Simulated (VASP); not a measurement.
# BP (P6_3mc) in VASP: further runs

One crystal, BP, is run at these levels: PBE; tasks: single point.

Everything below comes from runs of VASP 6.6.1. Logs are shortened: lines on timing, memory, paths and dates and some standing lists are left out, and cuts for length are marked.

## (1) The structure

It takes space group P6_3mc (No. 186, hexagonal). The conventional cell has a = 3.188 Å, b = 3.188 Å, c = 5.290 Å, α = 90.00°, β = 90.00°, γ = 120.00°. Around P (site symmetry 3m) lie 4 B at 1.96 to 1.98 Å. B (site symmetry 3m) has 4 P at 1.96 to 1.98 Å as nearest neighbours.

Measurements of this composition are mostly on another form, of space group No. 216.

## (2) Single point, PBE

INCAR

```
SYSTEM = BP
PREC     = Accurate       ! precision mode
ENCUT    = 700            ! plane-wave cutoff, eV
EDIFF    = 1E-6           ! SCF threshold, eV
ISMEAR   = 0              ! smearing method
SIGMA    = 0.05           ! smearing width, eV
LREAL    = .FALSE.        ! projectors in reciprocal space
LASPH    = .TRUE.         ! aspherical terms in the spheres
NELM     = 100            ! most SCF steps
ALGO     = Normal         ! electronic algorithm
ISIF     = 2              ! what is computed and relaxed
LWAVE    = .FALSE.        ! write WAVECAR
LCHARG   = .FALSE.        ! write CHGCAR
GGA      = PE             ! functional
ADDGRID  = .FALSE.
```

KPOINTS

```
Automatic mesh
0
G
  6 6 3
  0 0 0
```

POSCAR

```
BP
1.0
    3.1883156361      0.0000000000      0.0000000000
   -1.5941578181      2.7611623362      0.0000000000
    0.0000000000      0.0000000000      5.2900735300
P B
2 2
Direct
    0.3333333333      0.6666666667      0.3745926600
    0.6666666667      0.3333333333      0.8745926600
    0.3333333333      0.6666666667      0.0004073400
    0.6666666667      0.3333333333      0.5004073400
```

Potentials or basis: VASP PAW PBE potentials, release 64 (P_h, B_h).

Run with:

```console
cat potpaw_PBE.64/P_h/POTCAR potpaw_PBE.64/B_h/POTCAR > POTCAR
mpirun -np 1 vasp_std > vasp.out
```

OUTCAR:

```text
SYSTEM = BP
   PREC = Accurate
   ENCUT = 700
   EDIFF = 1E-6
   ISMEAR = 0
   LREAL = .FALSE.
   LASPH = .TRUE.
   NELM = 100
   ISIF = 2
   GGA = PE

 Found     14 irreducible k-points:

 Following reciprocal coordinates:
            Coordinates               Weight
  0.000000  0.000000  0.000000      1.000000
  0.166667 -0.000000  0.000000      6.000000
  0.333333  0.000000  0.000000      6.000000
  0.500000  0.000000  0.000000      3.000000
  0.166667  0.166667  0.000000      6.000000
  0.333333  0.166667  0.000000     12.000000
   k-points           NKPTS =     14   k-points in BZ     NKDIM =     14   number of bands    NBANDS=     12
   number of dos      NEDOS =    301   number of ions     NIONS =      4
   total plane-waves  NPLWV =  37632
   dimension x,y,z NGX =    28 NGY =   28 NGZ =   48
   dimension x,y,z NGXF=    56 NGYF=   56 NGZF=   96
   ions per type =               2   2
   NGX,Y,Z   is equivalent  to a cutoff of  14.60, 14.60, 15.08 a.u.
   NGXF,Y,Z  is equivalent  to a cutoff of  29.20, 29.20, 30.17 a.u.
 SYSTEM =  BP
   PREC   = accura    normal or accurate (medium, high low for compatibility)
   ISTART =      0    job   : 0-new  1-cont  2-samecut
   ICHARG =      2    charge: 1-file 2-atom 10-const
   ISPIN  =      1    spin polarized calculation?
   LNONCOLLINEAR =      F non collinear calculations
   LSORBIT =      F    spin-orbit coupling
   LASPH  =      T    aspherical Exc in radial PAW
   ENCUT  =  700.0 eV  51.45 Ry    7.17 a.u.   6.88  6.88 11.41*2*pi/ulx,y,z
   NELM   =    100;   NELMIN=  2; NELMDL= -5     # of ELM steps
   EDIFF  = 0.1E-05   stopping-criterion for ELM
   LREAL  =      F    real-space projection
   EDIFFG = 0.1E-04   stopping-criterion for IOM
   NSW    =      0    number of steps for IOM
   IBRION =     -1    ionic relax: 0-MD 1-quasi-New 2-CG
   NFREE  =      0    steps in history (QN), initial steepest desc. (CG)
   ISIF   =      2    stress and relaxation
   ISYM   =      2    0-nonsym 1-usesym 2-fastsym
   POTIM  = 0.5000    time-step for ionic-motion
   TEBEG  =    0.0;   TEEND  =   0.0 temperature during run
   PSTRESS=    0.0 pullay stress
   NELECT =      16.0000    total number of electrons
   NUPDOWN=      -1.0000    fix difference up-down
   EMIN   =  10.00;   EMAX   =-10.00  energy-range for DOS
   EFERMI =   0.00;   METHOD = LEGACY
   ISMEAR =     0;   SIGMA  =   0.05  broadening in eV -4-tet -1-fermi 0-gaus
   EFERMI_NEDOS =   21; number of points for ismear=-14 and -15
   IALGO  =     38    algorithm
   IMIX   =      4    mixing-type and parameters
     AMIX     =   0.40;   BMIX     =  1.00
     AMIX_MAG =   1.60;   BMIX_MAG =  1.00
  volume/ion in A,a.u.               =      11.64        78.57
  Fermi-wavevector in a.u.,A,eV,Ry     =   1.146594  2.166749 17.887292  1.314679
  Thomas-Fermi vector in A             =   2.283278
   LORBIT       =      0    0 simple, 1 ext, 2 COOP (PROOUT), +10 PAW based schemes
   GGA     = PE    functional components
   LHFCALC =     F    Hartree Fock is set to
   AEXX    =    0.0000 exact exchange contribution
   IVDW    =     0    specifies the selected vdW correction
   LEPSILON=     F    determine dielectric tensor
   LRPA    =     F    only Hartree local field effects (RPA)
 non-spin polarized calculation
 Gauss-broadening in eV      SIGMA  =   0.05
  energy-cutoff  :      700.00
  volume of cell :       46.57
 maximum number of plane-waves:      1977
 NGX is ok and might be reduce to    28
   NGX = 13   NGY = 13   NGZ = 23

 number of electron      16.0000000 magnetization

 Free energy of the ion-electron system (eV)
  ---------------------------------------------------
  ext. energy  EPLUGINS =         0.00000000
  ---------------------------------------------------
  free energy    TOTEN  =       -25.77960226 eV

  energy without entropy =      -25.77960226  energy(sigma->0) =      -25.77960226

 E-fermi :   9.0755     XC(G=0): -11.0418

 val. band max:        8.8004801881   @ k =   0.0000   0.0000   0.0000
 cond. band min:       9.8272707758   @ k =   0.3333   0.3333   0.0000
 fundamental gap:      1.0267905876
 Fermi energy:         9.0755335696

 k-point     1 :       0.0000    0.0000    0.0000
  band No.  band energies     occupation
      1      -7.0116      2.00000
      2      -3.7727      2.00000
      3      -0.5786      2.00000
      4       6.6799      2.00000
      5       6.6799      2.00000
      6       8.3600      2.00000
      7       8.8005      2.00000
      8       8.8005      2.00000
      9      11.5480      0.00000
     10      11.5480      0.00000
     11      12.0020      0.00000
     12      12.0154      0.00000

 k-point     2 :       0.1667   -0.0000    0.0000
  band No.  band energies     occupation
      1      -6.5634      2.00000
      2      -3.3595      2.00000
      3      -0.2034      2.00000
      4       4.4040      2.00000
      5       5.8819      2.00000
      6       6.8340      2.00000
      7       7.6933      2.00000
      8       8.0861      2.00000
      9      11.1053      0.00000
     10      12.5032      0.00000
     11      12.6201      0.00000
     12      13.9308      0.00000
[... 31 lines left out ...]
 k-point     5 :       0.1667    0.1667    0.0000
  band No.  band energies     occupation
      1      -5.6889      2.00000
      2      -2.5998      2.00000
      3       0.3930      2.00000
      4       2.5980      2.00000
      5       4.0039      2.00000
      6       4.9272      2.00000
      7       6.5426      2.00000
      8       6.6933      2.00000
      9      11.9131      0.00000
     10      12.6085      0.00000
     11      13.3624      0.00000
     12      14.1104      0.00000

 k-point     6 :       0.3333    0.1667    0.0000
  band No.  band energies     occupation
      1      -4.1081      2.00000
      2      -1.9580      2.00000
      3       0.2513      2.00000
      4       2.1431      2.00000
      5       2.4673      2.00000
      6       3.0432      2.00000
      7       4.9851      2.00000
      8       5.4118      2.00000
      9      10.9518      0.00000
     10      12.5247      0.00000
     11      14.5784      0.00000
     12      15.4332      0.00000

 [... further k-points ...]

------------------------ aborting loop because EDIFF is reached ----------------------------------------

  FORCE on cell =-STRESS in cart. coord.  units (eV):
  Direction    XX          YY          ZZ          XY          YZ          ZX
  --------------------------------------------------------------------------------------
  -------------------------------------------------------------------------------------
  Total        0.4078085      0.4078085      0.2635902     -0.0000000      0.0000000      0.0000000
  in kB       14.0298151     14.0298151      9.0682802     -0.0000000      0.0000000      0.0000000
  external PRESSURE =      12.3759702 kB  Pullay stress =       0.0000000 kB

 VOLUME and BASIS-vectors are now :
 -----------------------------------------------------------------------------
  energy-cutoff  :      700.00
  volume of cell :       46.57
      direct lattice vectors                 reciprocal lattice vectors
     3.188315636  0.000000000  0.000000000     0.313645233  0.181083160  0.000000000
    -1.594157818  2.761162336  0.000000000     0.000000000  0.362166319  0.000000000
     0.000000000  0.000000000  5.290073530     0.000000000  0.000000000  0.189033289

 POSITION                                       TOTAL-FORCE (eV/Angst)
 -----------------------------------------------------------------------------------
     -0.00000      1.84077      1.98162        -0.000000      0.000000      0.006625
      1.59416      0.92039      4.62666        -0.000000      0.000000      0.006625
     -0.00000      1.84077      0.00215        -0.000000      0.000000     -0.006625
      1.59416      0.92039      2.64719         0.000000     -0.000000     -0.006625
 -----------------------------------------------------------------------------------
    total drift:                               -0.000000     -0.000000     -0.000219

  FREE ENERGIE OF THE ION-ELECTRON SYSTEM (eV)
  ---------------------------------------------------
  free  energy   TOTEN  =       -25.7796022556 eV

  energy  without entropy=      -25.7796022556  energy(sigma->0) =      -25.77960226
```

stdout:

```text
POSCAR found type information on POSCAR P B
 POSCAR found :  2 types and       4 ions
 scaLAPACK will be used
 LDA part: xc-table for (Slater+PW92), standard interpolation
 POSCAR, INCAR and KPOINTS ok, starting setup
 FFT: planning ... GRIDC
 FFT: planning ... GRID_SOFT
 FFT: planning ... GRID
 WAVECAR not read
 entering main loop
```

Wall time 22 s (1 thread of Intel Xeon Platinum 8375C at 2.90GHz (Ice Lake), shared host); peak memory 0.18 GiB.

These settings aren't checked as converged: the numbers below hold their error.

What came out:

```yaml
Free_energy: -25.7796 eV
Largest_force: 0.007 eV/Å
Band_gap_on_the_k_mesh: 1.03 eV, indirect (least direct gap 2.75 eV)
```

Caveat: the cutoff is under 1.25 times the usual one of these potentials, so pressure, stress and relaxed cells hold a basis-set (Pulay) error; an odd mesh through Γ misses points on the zone boundary, where band edges often lie.

## (3) Single point, PBE

INCAR: that of step 2 with these lines changed.

```diff
@@ -2,3 +2,3 @@
 PREC     = Accurate       ! precision mode
-ENCUT    = 700            ! plane-wave cutoff, eV
+ENCUT    = 900            ! plane-wave cutoff, eV
 EDIFF    = 1E-6           ! SCF threshold, eV
```

KPOINTS

```
Automatic mesh
0
G
  5 5 3
  0 0 0
```

POSCAR is that of step 2.

Potentials or basis: VASP PAW PBE potentials, release 64 (P_h, B_h).

Run with:

```console
cat potpaw_PBE.64/P_h/POTCAR potpaw_PBE.64/B_h/POTCAR > POTCAR
mpirun -np 1 vasp_std > vasp.out
```

It took 20 s on 1 thread of Intel Xeon Platinum 8375C at 2.90GHz (Ice Lake), shared host; peak memory 0.21 GiB.

The run converged, but some of its settings lie outside the range that counts as converged, so its numbers aren't taken as properties of the crystal.

What came out:

| Property | Result |
| --- | --- |
| Free energy | -25.7502 eV |
| Pressure | 1.7 GPa |
| Largest force | 0.025 eV/Å |
| Band gap on the k mesh | 1.33 eV, indirect (least direct gap 2.75 eV) |

Caveat: the k mesh is coarse (spacing up to 0.46 Å⁻¹), so the values aren't converged; an odd mesh through Γ misses points on the zone boundary, where band edges often lie.

## (4) Single point, PBE

INCAR: that of step 3 with these lines changed.

```diff
@@ -2,3 +2,3 @@
 PREC     = Accurate       ! precision mode
-ENCUT    = 900            ! plane-wave cutoff, eV
+ENCUT    = 800            ! plane-wave cutoff, eV
 EDIFF    = 1E-6           ! SCF threshold, eV
```

KPOINTS

```
Automatic mesh
0
G
  6 6 3
  0 0 0
```

POSCAR is that of step 3.

Potentials or basis: VASP PAW PBE potentials, release 64 (P_h, B_h).

Run with:

```console
cat potpaw_PBE.64/P_h/POTCAR potpaw_PBE.64/B_h/POTCAR > POTCAR
mpirun -np 1 vasp_std > vasp.out
```

OUTCAR:

```text
SYSTEM = BP
   PREC = Accurate
   ENCUT = 800
   EDIFF = 1E-6
   ISMEAR = 0
   LREAL = .FALSE.
   LASPH = .TRUE.
   NELM = 100
   ISIF = 2
   GGA = PE

 Found     14 irreducible k-points:

 Following reciprocal coordinates:
            Coordinates               Weight
  0.000000  0.000000  0.000000      1.000000
  0.166667 -0.000000  0.000000      6.000000
  0.333333  0.000000  0.000000      6.000000
  0.500000  0.000000  0.000000      3.000000
  0.166667  0.166667  0.000000      6.000000
[... 171 lines left out ...]
  Direction    XX          YY          ZZ          XY          YZ          ZX
  --------------------------------------------------------------------------------------
  -------------------------------------------------------------------------------------
  Total        0.4782617      0.4782617      0.3343535     -0.0000000      0.0000000      0.0000000
  in kB       16.4536094     16.4536094     11.5027466     -0.0000000      0.0000000      0.0000000
  external PRESSURE =      14.8033218 kB  Pullay stress =       0.0000000 kB

 VOLUME and BASIS-vectors are now :
 -----------------------------------------------------------------------------
  energy-cutoff  :      800.00
  volume of cell :       46.57
      direct lattice vectors                 reciprocal lattice vectors
     3.188315636  0.000000000  0.000000000     0.313645233  0.181083160  0.000000000
    -1.594157818  2.761162336  0.000000000     0.000000000  0.362166319  0.000000000
     0.000000000  0.000000000  5.290073530     0.000000000  0.000000000  0.189033289

 POSITION                                       TOTAL-FORCE (eV/Angst)
 -----------------------------------------------------------------------------------
     -0.00000      1.84077      1.98162         0.000000      0.000000      0.007049
      1.59416      0.92039      4.62666         0.000000      0.000000      0.007049
     -0.00000      1.84077      0.00215        -0.000000      0.000000     -0.007049
      1.59416      0.92039      2.64719         0.000000     -0.000000     -0.007049
 -----------------------------------------------------------------------------------
    total drift:                               -0.000000     -0.000000     -0.000306

  FREE ENERGIE OF THE ION-ELECTRON SYSTEM (eV)
  ---------------------------------------------------
  free  energy   TOTEN  =       -25.7890067615 eV

  energy  without entropy=      -25.7890067615  energy(sigma->0) =      -25.78900676
```

Run time: 22 s. Hardware: 1 thread of Intel Xeon Platinum 8375C at 2.90GHz (Ice Lake), shared host; peak memory 0.19 GiB.

These settings aren't checked as converged: the numbers below hold their error.

What came out:

* Free energy: -25.7890 eV
* Largest force: 0.007 eV/Å
* Band gap on the k mesh: 1.03 eV, indirect (least direct gap 2.75 eV)

Caveat: the cutoff is under 1.25 times the usual one of these potentials, so pressure, stress and relaxed cells hold a basis-set (Pulay) error; an odd mesh through Γ misses points on the zone boundary, where band edges often lie.

## (5) For comparison

An earlier run on the cell as given: functional PBE; potentials or basis VASP PAW PBE potentials, release 64 (P, B); cutoff 520 eV; k mesh 10 × 10 × 5; occupations fermi-dirac, width 0.05 eV; no spin polarisation.

* Pressure: 1.4 GPa
* Largest force: 0.004 eV/Å
* Band gap on the k mesh: 1.16 eV, indirect (least direct gap 2.74 eV)
